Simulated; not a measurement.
How much do the gradients of H3OF depend on the method?

Cell: a computed structure from the Materials Project (it need not be an observed phase).

```cif
data_H3OF
_symmetry_space_group_name_H-M 'Pnma'
_symmetry_Int_Tables_number 62
_cell_length_a 5.8921
_cell_length_b 4.1712
_cell_length_c 6.1026
_cell_angle_alpha 90.000
_cell_angle_beta 90.000
_cell_angle_gamma 90.000
loop_
_atom_site_label
_atom_site_type_symbol
_atom_site_symmetry_multiplicity
_atom_site_Wyckoff_symbol
_atom_site_fract_x
_atom_site_fract_y
_atom_site_fract_z
H1 H 4 c 0.8024 0.2500 0.5452
H5 H 8 d 0.1024 0.5469 0.2375
O O 4 c 0.5808 0.7500 0.1700
F F 4 c 0.6358 0.2500 0.3759
```

One atom of each set is listed.

First run. Method: Kohn–Sham DFT, PBE, plane waves and PAW, scalar-relativistic, 420 eV cutoff, Γ-centred 4×6×4 k-points, Fermi–Dirac smearing 0.02 eV.

```json
{"site": "H1", "V_zz (10²¹ V/m²)": "2.03", "η": "0.17"}
{"site": "H5", "V_zz (10²¹ V/m²)": "2.07", "η": "0.14"}
{"site": "O", "V_zz (10²¹ V/m²)": "-11.99", "η": "0.03"}
{"site": "F", "V_zz (10²¹ V/m²)": "-6.56", "η": "0.06"}
```

Second run. The same atoms and settings, except that the functional is r2SCAN and the cutoff is 500 eV.

**Question.** Given the first result, estimate the second.

**Answer.** 

```tsv
site	V_zz	η	change of V_zz
H1	1.91	0.19	-0.12
H5	1.96	0.16	-0.11
O	-12.17	0.03	-0.18
F	-6.37	0.06	+0.19
```

The largest change of V_zz is on F, from -6.56 to -6.37. In per cent, |V_zz| changes by -6 to -5 on H, +1 on O, -3 on F (all sites that start above 0.5).

For the first run: The largest force is 0.4 eV/Å, so the atoms aren't at the calculated equilibrium and relaxing them would move these values.

Run times: of two timed runs behind this (inputs of 20 atoms), the shorter took 20 s of wall time and the longer 44 s, on one thread of Intel Xeon Platinum 8259CL (Skylake/Cascade Lake). Launch command: `dft run input.yaml --threads 1 --pin off --max-ram 2560MiB --backend cpu --events-out ev --progress --plain --runs-dir out`. The hosts were shared with other jobs. The program was a development build.
